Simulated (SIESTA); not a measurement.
# AgPd in SIESTA: further runs, part 2 of 2

SIESTA 5.4.2.

### Step 3. Atomic charges, PBEsol

Contents of run.py:

```python
from ase.io import read
from ase.calculators.siesta import Siesta
from ase.units import Ry, GPa

atoms = read("AgPd.xyz")

fdf = {
    'SCFMustConverge': False,
    'OccupationFunction': 'FD',
    'ElectronicTemperature': '0.05 eV',
    'Slab.DipoleCorrection': 'vacuum',
    'MaxSCFIterations': '120',
    'SCF.Mixer.Method': 'Pulay',
    'SCF.Mixer.Weight': '0.25',
    'SCF.Mixer.History': '8',
    'SCF.DM.Tolerance': '5.0e-05',
    'SCF.H.Tolerance': '1.0e-03 eV',
    'WriteForces': 'true',
    'Charge.Mulliken': 'end',
    'Charge.Hirshfeld': 'end',
    'Charge.Voronoi': 'end',
    'Charge.Mulliken.Format': '2',
}
calc = Siesta(
    label="AgPd",
    command="siesta < PREFIX.fdf > PREFIX.out",
    pseudo_path="pseudos",
    pseudo_qualifier="",
    xc=('GGA', 'PBEsol'),
    basis_set="DZP",
    mesh_cutoff=800 * Ry,
    energy_shift=0.01 * Ry,
    kpts=[11, 11, 1],
    spin="non-polarized",
    fdf_arguments=fdf,
)
atoms.calc = calc

print(f"energy = {atoms.get_potential_energy():.6f} eV")
free = atoms.get_potential_energy(force_consistent=True)
print(f"free energy = {free:.6f} eV")
print("forces (eV/A):")
print(atoms.get_forces(apply_constraint=False).round(6))
print("stress (GPa, Voigt order, tension positive):", (atoms.get_stress() / GPa).round(4))
```

Contents of AgPd.xyz:

```xyz
6
Lattice="2.8238856325 0.0000000000 0.0000000000 -1.4119428162 2.4455566951 0.0000000000 0.0000000000 0.0000000000 26.5858883368" Properties=species:S:1:pos:R:3 pbc="T T T"
Pd     0.0000000000      1.6303711300      7.5000000000
Ag     1.4119428163      0.8151855650      9.8171776674
Pd     0.0000000000      0.0000000000     12.1343553347
Ag     0.0000000001      1.6303711301     14.4515330020
Pd     1.4119428163      0.8151855651     16.7687106694
Ag     0.0000000001      0.0000000001     19.0858883368
```

Potentials or basis: PseudoDojo 0.5 standard (PBE files), DZP (energy shift 0.01 Ry).

Command:

```console
python run.py
```

Standard output:

```text
Job completed
energy = -23678.689112 eV
free energy = -23678.722876 eV
forces (eV/A):
[[ 0.00000e+00 -0.00000e+00  4.48715e-01]
 [ 1.00000e-06 -1.00000e-06 -9.23370e-02]
 [-0.00000e+00  0.00000e+00  5.48350e-02]
 [ 0.00000e+00 -0.00000e+00 -4.05160e-02]
 [-0.00000e+00  0.00000e+00  5.95010e-02]
 [-0.00000e+00  0.00000e+00 -4.30558e-01]]
stress (GPa, Voigt order, tension positive): [ 5.6764e+00  5.6772e+00  4.0756e+00 -0.0000e+00  0.0000e+00  7.0000e-04]
```

AgPd.fdf:

```text
SystemName	AgPd
SystemLabel	AgPd

Charge.Hirshfeld	end
Charge.Mulliken	end
Charge.Mulliken.Format	2
Charge.Voronoi	end
ElectronicTemperature	0.05 eV
MaxSCFIterations	120
OccupationFunction	FD
SCF.DM.Tolerance	5.0e-05
SCF.H.Tolerance	1.0e-03 eV
SCF.Mixer.History	8
SCF.Mixer.Method	Pulay
SCF.Mixer.Weight	0.25
SCFMustConverge	False
Slab.DipoleCorrection	vacuum
WriteForces	true

Spin	non-polarized
XC.functional	GGA
XC.authors	PBEsol

MeshCutoff	10884.554409746897	eV
PAO.EnergyShift	0.13605693012183623	eV

NumberOfSpecies	2
NumberOfAtoms	6
%block ChemicalSpecieslabel
    1 46 Pd.1 Pd.1.psml
    2 47 Ag.2 Ag.2.psml
%endblock ChemicalSpecieslabel

%block PAO.BasisSizes
    Pd.1	DZP
    Ag.2	DZP
%endblock PAO.BasisSizes

LatticeConstant	1.0 Ang
%block LatticeVectors
    2.8238856325 0.0 0.0
    -1.4119428162 2.4455566951 0.0
    0.0 0.0 26.5858883368
%endblock LatticeVectors
AtomicCoordinatesFormat	Ang
%block AtomicCoordinatesAndAtomicSpecies
    0.0 1.63037113 7.5 1
    1.4119428163 0.815185565 9.8171776674 2
    0.0 0.0 12.1343553347 1
    1e-10 1.6303711301 14.451533002 2
    1.4119428163 0.8151855651 16.7687106694 1
    1e-10 1e-10 19.0858883368 2
%endblock AtomicCoordinatesAndAtomicSpecies
%block DM.InitSpin
%endblock DM.InitSpin

#KPoint grid
%block kgrid_Monkhorst_Pack
     11       0       0  0.0
     0       11       0  0.0
     0       0       1  0.0
%endblock kgrid_Monkhorst_Pack
```

AgPd.out:

```text
Version         : 5.4.2

[... 6 lines left out ...]
 NOTE: Please see the manual for full details and compatibility measures.

reinit: Reading from standard input
reinit: Dumping input in INPUT_TMP.21539
************************** Dump of input data file ****************************
SystemName	AgPd
SystemLabel	AgPd
Charge.Hirshfeld	end
Charge.Mulliken	end
Charge.Mulliken.Format	2
Charge.Voronoi	end
ElectronicTemperature	0.05 eV
MaxSCFIterations	120
OccupationFunction	FD
SCF.DM.Tolerance	5.0e-05
SCF.H.Tolerance	1.0e-03 eV
SCF.Mixer.History	8
SCF.Mixer.Method	Pulay
SCF.Mixer.Weight	0.25
SCFMustConverge	False
Slab.DipoleCorrection	vacuum
WriteForces	true
Spin	non-polarized
XC.functional	GGA
XC.authors	PBEsol
MeshCutoff	10884.554409746897	eV
PAO.EnergyShift	0.13605693012183623	eV
NumberOfSpecies	2
NumberOfAtoms	6
%block ChemicalSpecieslabel
    1 46 Pd.1 Pd.1.psml
    2 47 Ag.2 Ag.2.psml
%endblock ChemicalSpecieslabel
%block PAO.BasisSizes
    Pd.1	DZP
    Ag.2	DZP
%endblock PAO.BasisSizes
LatticeConstant	1.0 Ang
%block LatticeVectors
    2.8238856325 0.0 0.0
    -1.4119428162 2.4455566951 0.0
    0.0 0.0 26.5858883368
%endblock LatticeVectors
AtomicCoordinatesFormat	Ang
%block AtomicCoordinatesAndAtomicSpecies
    0.0 1.63037113 7.5 1
    1.4119428163 0.815185565 9.8171776674 2
    0.0 0.0 12.1343553347 1
    1e-10 1.6303711301 14.451533002 2
    1.4119428163 0.8151855651 16.7687106694 1
    1e-10 1e-10 19.0858883368 2
[... 857 lines left out ...]
           3   0.010   0.186  17.793   0.189   0.013   0.000
           4   0.000   0.001   0.189  18.433   0.181   0.001
           5   0.000   0.000   0.013   0.181  17.818   0.237
           6   0.000   0.000   0.000   0.001   0.237  18.608

mulliken: Atomic and Orbital Populations:

Species: Pd.1
Atom  Qatom  Qorb
               4s      5s      5s      4py     4pz     4px     5py     5pz
               5px     4dxy    4dyz    4dz2    4dxz    4dx2-y2 4dxy    4dyz
               4dz2    4dxz    4dx2-y2
   1 18.039   1.969   0.467   0.064   1.991   1.998   1.991   0.227   0.145
              0.227   1.512   1.628   1.569   1.628   1.512   0.190   0.252

              0.226   0.252   0.190
   3 18.191   1.926   0.590   0.023   1.984   1.993   1.984   0.251   0.262
              0.251   1.543   1.594   1.587   1.594   1.543   0.204   0.231

              0.198   0.231   0.204
   5 18.250   1.942   0.672  -0.036   1.986   1.993   1.986   0.240   0.281
              0.240   1.546   1.616   1.573   1.616   1.546   0.199   0.229

              0.190   0.229   0.199

Species: Ag.2
Atom  Qatom  Qorb
               4s      5s      5s      4py     4pz     4px     5py     5pz
               5px     4dxy    4dyz    4dz2    4dxz    4dx2-y2 4dxy    4dyz
               4dz2    4dxz    4dx2-y2
   2 18.868   1.952   0.670  -0.070   2.000   1.995   2.000   0.256   0.283
              0.256   1.784   1.817   1.775   1.817   1.784   0.118   0.099

              0.115   0.099   0.118
   4 18.805   1.947   0.587  -0.020   1.998   1.995   1.998   0.258   0.270
              0.258   1.781   1.806   1.773   1.806   1.781   0.120   0.103

              0.120   0.103   0.120
   6 18.846   1.985   0.707  -0.067   2.004   2.001   2.004   0.243   0.153
              0.243   1.798   1.841   1.802   1.841   1.798   0.101   0.088

              0.118   0.088   0.101

mulliken: Qtot =      111.000

Mulliken Atomic Populations:
Atom #   charge [q] valence [e]  Species
     1    -0.039376   18.039376  Pd.1
     2     0.131804   18.868196  Ag.2
     3    -0.190995   18.190995  Pd.1
     4     0.194745   18.805255  Ag.2
     5    -0.250228   18.250228  Pd.1
     6     0.154050   18.845950  Ag.2
 Total    -0.000000

siesta: Electric dipole (a.u.)  =    0.000000    0.000000    0.072986
siesta: Electric dipole (Debye) =    0.000000    0.000000    0.185511

Hirshfeld Atomic Populations:
Atom #   charge [q] valence [e]  Species
     1    -0.114246   18.114246  Pd.1
     2     0.221626   18.778374  Ag.2
     3    -0.217391   18.217391  Pd.1
     4     0.219460   18.780540  Ag.2
     5    -0.218117   18.218117  Pd.1
     6     0.108671   18.891329  Ag.2
 Total     0.000004

Voronoi Atomic Populations:
Atom #   charge [q] valence [e]  Species
     1    -0.105086   18.105086  Pd.1
     2     0.202438   18.797562  Ag.2
     3    -0.197105   18.197105  Pd.1
     4     0.198722   18.801278  Ag.2
     5    -0.197188   18.197188  Pd.1
     6     0.098222   18.901778  Ag.2
 Total     0.000004
Dipole moment in unit cell =       0.0000       0.0000       0.1855 D
Electric field for dipole correction =    -0.000000    -0.000000    -0.038065 eV/Ang/e

Job completed
```

Wall time 2 min (1 thread of Arm Neoverse V2, shared host); peak memory 0.52 GiB.

What came out:

* Free energy: -23678.7229 eV
* Largest force: 0.449 eV/Å
* Band gap on the k mesh: none (metal or under the smearing width)
* Hirshfeld charges: Pd -0.11, -0.22; Ag +0.22, +0.11 e
* Voronoi charges: Pd -0.11, -0.20; Ag +0.20, +0.10 e

Forces in eV/Å, atoms in the order of the input:
```
Pd   0.000  0.000  0.449
Ag   0.000  0.000 -0.092
Pd   0.000  0.000  0.055
Ag   0.000  0.000 -0.041
Pd   0.000  0.000  0.060
Ag   0.000  0.000 -0.431
```

Caveat: semicore shells carry a single zeta, which can move pressures by several GPa and volumes by a few percent; the potentials were made for another functional, which shifts forces and pressure; the basis of atomic orbitals isn't converged, which shifts pressures, moduli and gaps.

### Step 4. For comparison

An earlier run on the cell as given: functional PBE; potentials or basis PseudoDojo 0.4 standard (PBE files); basis DZP (energy shift 0.003 Ry; two zetas on semicore shells); grid cutoff 800 Ry; energy shift 0.003 Ry; k mesh 11 × 11 × 1; occupations fermi-dirac, width 0.05 eV; no spin polarisation.

- Largest force: 0.150 eV/Å
- Band gap on the k mesh: none (metal or under the smearing width)
- Hirshfeld charges: Pd -0.12, -0.23, -0.24; Ag +0.24, +0.12 e
- Voronoi charges: Pd -0.12, -0.23; Ag +0.23, +0.11 e
- Work function: 5.06 eV
